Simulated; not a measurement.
**A point defect in AlRu: Mg on an Al site**

A defect calculation: Mg on an Al site in AlRu, supercell of 32 sites.

Program: an electronic-structure code. Level of theory: DFT PBE, scalar-relativistic, plane waves, PAW. These are calculated values, not measurements.

2 further runs of the same task are left out: 1 that didn't finish, 1 set aside as unsound or not needed.

## Step 1: The structure to begin with

The structure is cubic, space group Pm-3m (No. 221). Conventional cell: a = 3.004 Å, b = 3.004 Å, c = 3.004 Å, α = 90.00°, β = 90.00°, γ = 90.00°. Around Al (site symmetry m-3m) lie 8 Ru at 2.60 Å. Ru (site symmetry m-3m) is surrounded by 8 Al at 2.60 Å.

As a file:

```cif
data_structure
_symmetry_space_group_name_H-M 'Pm-3m'
_symmetry_Int_Tables_number 221
_cell_length_a 3.0042
_cell_length_b 3.0042
_cell_length_c 3.0042
_cell_angle_alpha 90.000
_cell_angle_beta 90.000
_cell_angle_gamma 90.000
_cell_volume 27.11
loop_
_atom_site_label
_atom_site_type_symbol
_atom_site_symmetry_multiplicity
_atom_site_Wyckoff_symbol
_atom_site_fract_x
_atom_site_fract_y
_atom_site_fract_z
_atom_site_occupancy
Al1 Al 1 a 0.00000 0.00000 0.00000 1
Ru1 Ru 1 b 0.50000 0.50000 0.50000 1
```

It goes back to an entry of the Materials Project, which need not be the stable form.

This cell was relaxed beforehand with the same method: volume 13.56 Å³/atom, gap on the mesh none (metal).

## Step 2: Reference: the perfect crystal in the supercell

The input, input.yaml:

```yaml
crystal:
  lattice:
    - [6.0083537092, 0.0, -6.0083537092]
    - [6.0083537092, -6.0083537092, 0.0]
    - [0.0, -6.0083537092, -6.0083537092]
  atoms:
    - { symbol: Al, position: [0.0, 0.0, 1.0] }
    - { symbol: Al, position: [0.0, 0.0, 0.5] }
    - { symbol: Al, position: [0.25, 0.25, 0.25] }
    - { symbol: Al, position: [0.0, 0.5, 0.0] }
    - { symbol: Al, position: [0.5, 0.0, 0.0] }
    - { symbol: Al, position: [0.25, 0.25, 0.75] }
    - { symbol: Al, position: [0.0, 0.5, 0.5] }
    - { symbol: Al, position: [0.5, 0.0, 0.5] }
    - { symbol: Al, position: [0.25, 0.75, 0.25] }
    - { symbol: Al, position: [0.75, 0.25, 0.25] }
    - { symbol: Al, position: [0.5, 0.5, 0.0] }
    - { symbol: Al, position: [0.25, 0.75, 0.75] }
    - { symbol: Al, position: [0.75, 0.25, 0.75] }
    - { symbol: Al, position: [0.5, 0.5, 0.5] }
    - { symbol: Al, position: [0.75, 0.75, 0.25] }
    - { symbol: Al, position: [0.75, 0.75, 0.75] }
    - { symbol: Ru, position: [0.125, 0.125, 0.125] }
    - { symbol: Ru, position: [0.125, 0.125, 0.625] }
    - { symbol: Ru, position: [0.375, 0.375, 0.375] }
    - { symbol: Ru, position: [0.125, 0.625, 0.125] }
    - { symbol: Ru, position: [0.625, 0.125, 0.125] }
    - { symbol: Ru, position: [0.375, 0.375, 0.875] }
    - { symbol: Ru, position: [0.125, 0.625, 0.625] }
    - { symbol: Ru, position: [0.625, 0.125, 0.625] }
    - { symbol: Ru, position: [0.375, 0.875, 0.375] }
    - { symbol: Ru, position: [0.875, 0.375, 0.375] }
    - { symbol: Ru, position: [0.625, 0.625, 0.125] }
    - { symbol: Ru, position: [0.375, 0.875, 0.875] }
    - { symbol: Ru, position: [0.875, 0.375, 0.875] }
    - { symbol: Ru, position: [0.625, 0.625, 0.625] }
    - { symbol: Ru, position: [0.875, 0.875, 0.375] }
    - { symbol: Ru, position: [0.875, 0.875, 0.875] }
basis:
  ecutwfc: 420
  xc_grid: 2
kpoints:
  mp_grid: { grid: [4, 4, 4], shift: [0.0, 0.0, 0.0] }
hamiltonian:
  xc: pbe
scf:
  occupations: { method: gaussian, width: 0.1 }
output:
  forces: true
  stress: true
  eigenvalues: true
```

On the command line:

```
$ dft run input.yaml --threads 4 --pin off --max-ram 10240MiB --backend cpu --events-out ev --progress --plain --runs-dir out
```

What it wrote, shortened:

```text
Warning: RAYON_NUM_THREADS=4 ignored (pool sized by the plan → 4); use --threads N
[...]
Pseudopotentials: kind: paw
Pseudopotential: Al, paw, valence charge 3, recommended cutoff 420 eV (normal), Al.paw
Pseudopotential: Ru, paw, valence charge 16, recommended cutoff 420 eV (normal), Ru.paw
Functional definition: PBE
[...]
Crystal: 32 atoms, lattice volume = 433.807 Å³
Basis set: ecut = 420 eV, 8441 PW (Γ), exchange–correlation on 120×120×120 points (8 copies of the dense FFT grid, shifted against one another)
Bands: 184, of which v1, the nominal top of the filled ones, is band 152 counted from 1 (151 counted from 0)
Symmetry: 768 space group operations
Space group: Pm-3m (ITA 221), of the structure as read, at distance tolerance 7.6e-5 Å
k-points: 8 of 64
[...]
SCF iter   1: F=—  HF=-102679.564872 eV  |F-HF|=—  |Δ(HF+E_count)|=         —  Δρ=2.17e-3  dr2=1.91e-2  ethr=1.77e-3  ⟨swp⟩=6.8  Hψ=5675  notcnv=0  defer=15
[...]
SCF iter   6: F=-102679.567314 eV  HF=-102679.567314 eV  |F-HF|=7.52e-9  |Δ(HF+E_count)|=   2.75e-8  Δρ=2.43e-6  dr2=1.85e-8  ethr=3.29e-11  ⟨swp⟩=13.6  Hψ=5687  notcnv=0
[...]
SCF converged after 6 iterations
Free energy (F): -102679.567314 eV
[...]
E sigma→0 (E₀):  -102679.493624 eV
Entropy (-TS):   -0.147380 eV (-4.606 meV/atom)
Fermi energy:    15.941784 eV
[...]
--- Forces (eV/Å), atoms counted from 1 ---
  atom   1  Al     0.00000000     0.00000000    -0.00000000
  atom   2  Al     0.00000000    -0.00000000     0.00000000
  atom   3  Al     0.00000000     0.00000000     0.00000000
  atom   4  Al     0.00000000    -0.00000000     0.00000000
  atom   5  Al    -0.00000000    -0.00000000     0.00000000
  atom   6  Al     0.00000000    -0.00000000    -0.00000000
  atom   7  Al    -0.00000000    -0.00000000     0.00000000
  atom   8  Al    -0.00000000     0.00000000     0.00000000
[...]
--- Stress (GPa, compression-positive) ---
       -0.084228       0.000000      -0.000000
        0.000000      -0.084228       0.000000
        0.000000      -0.000000      -0.084228
  P = ⅓ Tr σ = -0.0842 GPa (-0.842 kbar)
--- Band table (eV; the first three rows and the last of 8) ---
[...]
```

It took 5.4 s on 4 threads of Intel Xeon 6975P-C (Granite Rapids), shared host; peak memory 2 GiB.

The supercell's rows, in vectors of the relaxed cell: 2 0 -2; 2 -2 0; 0 -2 -2.

## Step 3: The defect cell

The atom at (0.000, 0.000, 0.000) of the supercell is replaced. The other atoms start on their ideal sites. Its neighbours are 8 Ru at 2.60 Å.

## Step 4: Relaxation at the host's cell

input.yaml, as its differences from that of step 2:

```diff
@@ -6,3 +6,3 @@
   atoms:
-    - { symbol: Al, position: [0.0, 0.0, 1.0] }
+    - { symbol: Mg, position: [0.0, 0.0, 1.0] }
     - { symbol: Al, position: [0.0, 0.0, 0.5] }
@@ -49,3 +49,11 @@
   forces: true
-  stress: true
+  stress: false
   eigenvalues: true
+  write_density: true
+  write_potential: true
+  elf: true
+  volumetric_format: npy
+relax:
+  adjacent_minimum: "off"
+  f_tol: 0.025
+  max_steps: 45
```

On the command line:

```
$ dft run input.yaml --threads 4 --pin off --max-ram 10240MiB --backend cpu --events-out ev --progress --plain --runs-dir out
```

What it wrote, shortened:

```text
Warning: RAYON_NUM_THREADS=4 ignored (pool sized by the plan → 4); use --threads N
[...]
[... 1 set-up line as earlier in the session ...]
Pseudopotential: Mg, paw, valence charge 10, recommended cutoff 420 eV (normal), Mg.paw
[... 3 set-up lines as earlier in the session ...]
[...]
Crystal: 32 atoms, lattice volume = 433.807 Å³
Basis set: ecut = 420 eV, 8441 PW (Γ), exchange–correlation on 120×120×120 points (8 copies of the dense FFT grid, shifted against one another)
Bands: 188, of which v1, the nominal top of the filled ones, is band 156 counted from 1 (155 counted from 0)
Symmetry: 48 space group operations
Space group: Fm-3m (ITA 225), of the structure as read, at distance tolerance 7.6e-5 Å
k-points: 8 of 64
[...]
relax step   4: F+E_penalty+E_count = -104064.17919810 eV  Δ(F+E_penalty+E_count) = -4.601e-4 eV  max|allowed force component| = 5.798e-3 eV/Å  Δτ_max = 0.0050 Å  (6 SCF iters, accepted)
SCF converged after 6 iterations
Free energy (F): -104064.179198 eV
[...]
E sigma→0 (E₀):  -104064.124732 eV
Entropy (-TS):   -0.108932 eV (-3.404 meV/atom)
Fermi energy:    15.929347 eV
[...]
--- Forces (eV/Å), atoms counted from 1 ---
  atom   1  Mg    -0.00000000     0.00000000     0.00000000
  atom   2  Al     0.00000000     0.00000000     0.00000000
  atom   3  Al     0.00000000     0.00000000     0.00000000
  atom   4  Al     0.00000000     0.00000000     0.00000000
  atom   5  Al     0.00000000    -0.00000000    -0.00000000
  atom   6  Al     0.00579828    -0.00000000     0.00000000
  atom   7  Al     0.00000000    -0.00000000     0.00000000
  atom   8  Al     0.00000000     0.00000000    -0.00000000
[...]
--- Band table (eV; the first three rows and the last of 8) ---
```

## Step 5: The log goes on: Mg on a Al site (a), charge +0, atoms relaxed at the host's cell

The log, continued, shortened:

```text
[...]
--- Relaxed structure (4 steps of the walk, 4 accepted, 0 SCFs on fresh bases) ---
  F+E_penalty+E_count = -104064.17919810 eV   max|allowed force component| = 5.798e-3 eV/Å
  atoms:
    - { symbol: Mg, position: [0.0, 0.0, 1.0] }
    - { symbol: Al, position: [0.0, 0.0, 0.5] }
    - { symbol: Al, position: [0.25, 0.25, 0.25] }
    - { symbol: Al, position: [2.918200701352948e-20, 0.5, 2.918200701352948e-20] }
    - { symbol: Al, position: [0.5, 0.0, 0.0] }
    - { symbol: Al, position: [0.2483938307487767, 0.24839383074877674, 0.7516061692512233] }
    - { symbol: Al, position: [0.0, 0.5, 0.5] }
    - { symbol: Al, position: [0.5, 0.0, 0.5] }
    - { symbol: Al, position: [0.2483938307487767, 0.7516061692512233, 0.2483938307487767] }
    - { symbol: Al, position: [0.7516061692512233, 0.24839383074877674, 0.2483938307487767] }
    - { symbol: Al, position: [0.5, 0.5, 0.0] }
[...]
    - { symbol: Ru, position: [0.3755168816295645, 0.37551688162956454, 0.8734493551113065] }
    - { symbol: Ru, position: [0.1265506448886936, 0.6244831183704355, 0.6244831183704355] }
    - { symbol: Ru, position: [0.6244831183704355, 0.1265506448886936, 0.6244831183704355] }
    - { symbol: Ru, position: [0.3755168816295645, 0.8734493551113065, 0.3755168816295645] }
    - { symbol: Ru, position: [0.8734493551113065, 0.37551688162956454, 0.3755168816295645] }
    - { symbol: Ru, position: [0.6244831183704355, 0.6244831183704355, 0.1265506448886936] }
    - { symbol: Ru, position: [0.38158655728216817, 0.872804480905944, 0.8728044809059439] }
    - { symbol: Ru, position: [0.8728044809059439, 0.38158655728216817, 0.8728044809059439] }
    - { symbol: Ru, position: [0.6244831183704355, 0.6244831183704355, 0.6244831183704355] }
    - { symbol: Ru, position: [0.8728044809059439, 0.872804480905944, 0.38158655728216817] }
    - { symbol: Ru, position: [0.8728044809059439, 0.8728044809059439, 0.8728044809059439] }
```

Run time: 29 s. Hardware: 4 threads of Intel Xeon 6975P-C (Granite Rapids), shared host; peak memory 2 GiB.

The steps of the relaxation:

| step | energy from step 1 (eV/cell) | largest force component (eV/Å) |
| --- | --- | --- |
| 1 | 0.0000 | 0.3487 |
| 2 | -0.1093 | 0.0819 |
| 3 | -0.1133 | 0.0354 |
| 4 | -0.1138 | 0.0058 |

Step 1 is the start.

The largest move, 0.05 Å, is shared by several atoms, Ru32 among them.

For the maps the cell is shifted so that the defect's site lies at its middle.

Density in a lattice plane of the grid's cell (edges 8.50 and 8.50 Å, at 0.512 of the third edge), which holds Mg and Al.

Values in e/Å³, 12 rows by 12 columns:
```
 0.22  0.19  0.27  0.45  0.62  0.30  0.22  0.19  0.26  0.43  0.58  0.30
 0.26  0.29  0.26  0.34  1.09  0.55  0.26  0.28  0.27  0.35  1.16  0.58
 0.28  0.46  0.59  0.28  0.32  0.39  0.26  0.40  0.62  0.30  0.35  0.43
 0.26  0.38  1.18  0.54  0.21  0.19  0.19  0.32  1.11  0.62  0.27  0.26
 0.12  0.26  0.35  0.39  0.22  0.49  2.53  0.18  0.32  0.40  0.28  0.19
 0.06  0.13  0.25  0.27  0.22  0.24 22.96  2.53  0.19  0.26  0.26  0.22
 0.23  0.19  0.27  0.43  0.52  0.24  0.24  0.49  0.19  0.39  0.55  0.30
 0.27  0.28  0.26  0.37  1.15  0.52  0.22  0.22  0.21  0.32  1.09  0.62
 0.28  0.43  0.60  0.30  0.37  0.43  0.27  0.39  0.54  0.28  0.34  0.45
 0.26  0.37  1.19  0.60  0.26  0.27  0.25  0.35  1.18  0.59  0.26  0.27
 0.13  0.26  0.37  0.43  0.28  0.19  0.13  0.26  0.38  0.46  0.29  0.19
 0.06  0.13  0.26  0.28  0.27  0.23  0.06  0.12  0.26  0.28  0.26  0.22
```
Columns run along the first of these edges and rows up along the second, over one cell in 12 and 12 even steps from the bottom left corner. Atoms in the plane (fractional): Mg at (0.51, 0.51), Al at (0.51, 0.01), Al at (0.01, 0.51), Al at (0.01, 0.01).

ELF in the same plane.

Ten even steps from ' ' (0.02) to '@' (0.50):
```
..  ..##@@**======**@@##..  ..##@@**======**@@##
@@####@@@@**==++**++++%%@@####@@@@**==++++++++%%
%%@@@@@@%%**==++%%##==++%%@@@@@@%%##==++%%##==++
****++++++****==++**====****++++++****==++**====
**++==++++==****++====++**++==++++==++**======++
##**==**%%**==**##**++**##**==**%%**==**########
@@%%++++####++++**==::..--**++++####++++##@@@@@@
==%%%%**======++++....==--..==++======++##@@**--
    ##@@##++++****::--##**##..==**++++++%%@@==  
......%%@@##****##++..##++++##..**##****##@@##  
..  ..##@@**======++==..**%%##..==**++====**@@##
@@####@@@@**==++++++++++........==++++++++++++%%
%%@@@@@@%%**==**%%##==++##**==++##**==++%%##++++
****++++++**++==**##====##**++++++##**==++##++==
**++==++++==****========**++==++++==****========
##**==**%%**==**##########**==++%%**==**########
@@%%++++####++++%%@@@@@@@@%%++++####++++%%@@@@@@
==%%%%**======++##@@**--==%%@@**======++##@@**--
    ##@@##++++**%%@@==      ##@@##++++++%%@@==  
......%%@@##****##@@%%  ......@@@@##****##@@##  
```
Columns run along the first of these edges and rows up along the second, over one cell in 24 and 20 even steps from the bottom left corner. Atoms in the plane (fractional): Mg at (0.51, 0.51), Al at (0.51, 0.01), Al at (0.01, 0.51), Al at (0.01, 0.01).

Both are smooth fields of the valence electrons: close to the nuclei they are not physical.

Outside the cores ELF peaks at 0.53 beside Al, off the lines to its neighbours, 1.1 Å from Al; 0.52 on the Al–Ru line, 1.0 Å from Al; 0.51 in the shell around Al, 1.1 Å from Al.

## Step 6: Formation energy and levels

| charge | E(defect cell) - E(host) (eV) | formation energy (eV) | moment over the host's (μB) | largest move (Å) | neighbours |
| --- | --- | --- | --- | --- | --- |
| 0 | -1384.631 | 1.67 | 0.00 | 0.05 | 8 Ru at 2.65 Å |

Atoms are taken from and returned to the elements' standard states: Al -537.504 eV, Mg -1923.801 eV an atom at this level.

## Step 7: Results

| quantity | value |
| --- | --- |
| formation energy, neutral | 1.67 eV |
| nearest atoms after relaxation, one image of each, neutral | 8 Ru at 2.65 Å |

**Reading.** The neutral defect costs 1.67 eV against the elements. Spin polarisation was off in the neutral run, so a moment could not show there. A cell of 32 sites leaves finite-size errors of tenths of an eV, or more where the defect fills or empties host bands. A distortion of lower symmetry was not tried.
